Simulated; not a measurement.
**GeI2, settings compared**

input.yaml:

```yaml
crystal:
  lattice:
    - [2.082617, 3.607193, 0.0]
    - [-2.082617, 3.607193, 0.0]
    - [0.0, 0.0, 6.847927]
  atoms:
    - { symbol: Ge, position: [0.0, 0.0, 0.0] }
    - { symbol: I, position: [0.33333, 0.33334, 0.25] }
    - { symbol: I, position: [0.66667, 0.66666, 0.75] }
  symmetry: { tolerance: 0.0003 }
kpoints:
  mp_grid: { grid: [5, 5, 3], shift: [0, 0, 0] }
magnetization:
  spin_polarized: false
scf:
  occupations: { method: fermi_dirac, width: 0.0104 }
hamiltonian:
  pseudopotentials: { kind: paw }
  xc: r2scan
basis:
  ecutwfc: 500
output:
  forces: true
  stress: true
  eigenvalues: true
  write_density: true
  write_potential: true
  elf: true
  volumetric_format: npy
```

The command:

```bash
dft run input.yaml --threads 1 --pin off --max-ram 2560MiB --backend cpu --events-out ev --progress --plain --runs-dir out
```

Origin of the cell: a database entry, scaled a little.

Output of this run (shortened):

```
SCF iter   1: F=—  HF=-19359.808637 eV  Δρ=3.49e-3  dr2=9.55e-3  dr2_τ=1.88e-3
SCF iter   2: F=—  HF=-19359.820873 eV  Δρ=1.41e-3  dr2=2.48e-3  dr2_τ=3.87e-5  defer=12
SCF iter   3: F=—  HF=-19359.820995 eV  Δρ=7.54e-4  dr2=4.93e-4  dr2_τ=1.40e-5  defer=12
SCF iter   4: F=—  HF=-19359.821253 eV  Δρ=1.97e-4  dr2=2.89e-5  dr2_τ=1.21e-6  defer=12
SCF iter   5: F=—  HF=-19359.821277 eV  Δρ=4.36e-5  dr2=2.00e-6  dr2_τ=9.35e-8  defer=12
SCF iter   6: F=—  HF=-19359.821278 eV  Δρ=1.32e-5  dr2=2.77e-7  dr2_τ=3.00e-9  defer=12
SCF iter   7: F=-19359.821278 eV  HF=-19359.821278 eV  Δρ=3.78e-6  dr2=1.92e-8  dr2_τ=3.74e-10
SCF 1 converged in 7 iterations: F = -19359.821278 eV  dr2 = 1.92e-8
SCF converged after 7 iterations
Free energy (F): -19359.821278 eV
Harris-Foulkes:  -19359.821278 eV  (|F-HF|=3.23e-9)
Internal energy: -19359.821278 eV  (E = F + TS)
E sigma→0 (E₀):  -19359.821278 eV
Fermi energy:    7.222865 eV
--- Per-component energies (eV) ---
  E_band       = -960.511529
  E_kinetic    = 486.248636
  E_local      = -6699.065037  (includes V_loc(G=0)·N_el)
  E_nonlocal   = 231.534403
  E_hartree    = 3256.107549
  E_xc         = -310.486034
  E_vxc        = -346.710895  (∫ρ·V_xc dr)
  E_paw        = -11703.094319  (= ΣΔE_a)
  E_vpaw       = -1164.958437  (= ΣTr[D̂ρ^β])
  E_aug_tail   = -0.000050  (compensation charges beyond the density's cutoff)
  E_vtau       = 20.229586  (kinetic-family band-sum trace: ∫τ·v_τ [+ j·A + Jᵃ·Aᵃ] dr)
  E_ewald      = -4620.126767
  E_core_change = -0.939660  (= ΣΔE_core)
  E_smearing   = -0.000000  (= −TS)
  Σ components = -19359.821278   (vs F -19359.821278, Δ=0.00e0)
--- Forces (eV/Å), atoms counted from 1 ---
  atom   1  Ge     0.000000    -0.000000     0.000000
  atom   2  I      0.000000     0.000000     0.290643
  atom   3  I     -0.000000    -0.000000    -0.290643
  max |Σ_I F_I| component: 1.11e-16 eV/Å
--- Stress (GPa, compression-positive) ---
        2.451265      -0.000000       0.000000
       -0.000000       2.451265       0.000000
        0.000000       0.000000       2.396092
  P = ⅓ Tr σ = 2.4329 GPa (24.329 kbar)
```

The same input was run again with these changes:

1. `basis.ecutrho_ratio` default → 4; `hamiltonian.pseudopotentials` { kind: paw } → { kind: nc, accuracy: standard }
2. `hamiltonian.xc` r2scan → pbe
3. `crystal.symmetry` { tolerance: 0.0003 } → { detect: false }
4. `kpoints.mp_grid.shift` [0, 0, 0] → [0.5, 0.5, 0.5]; `basis.ecutwfc` 500 → "250 eV"; `scf.mixing.algorithm` default → broyden; `scf.mixing.beta` default → 0.9

| run | end | SCF iterations | P (GPa) | max force component (eV/Å) | moment (μB) | ΔE(σ→0) (meV/atom) |
| --- | --- | --- | --- | --- | --- | --- |
| base | converged | 7 | 2.43 | 0.291 | – | 0 |
| 1 | converged | 9 | 0.02 | 0.031 | – | – |
| 2 | converged | 6 | 3.01 | 0.333 | – | – |
| 3 | converged | 7 | 2.43 | 0.291 | – | 0.00 |
| 4 | converged | 8 | 2.35 | 0.313 | – | 1136.66 |

Energies are compared only where functional, datasets, charge and starting cell are the same.

Not properties of the system: run 4 (too coarse or loose: `basis.ecutwfc` = "250 eV").

Caveats of the base run: no spin-orbit coupling, though heavy elements are present.

Run 1: the cutoff lies below the datasets' advice; the norm-conserving files were made for PBE, not for this functional.
Run 4: the cutoff lies below the datasets' advice; the k mesh keeps only part of the crystal's symmetry.

Time of the base run: 8.2 s on 1 thread of Arm Neoverse V1 (shared host), peak memory 0.56 GiB, from the program's own first density.
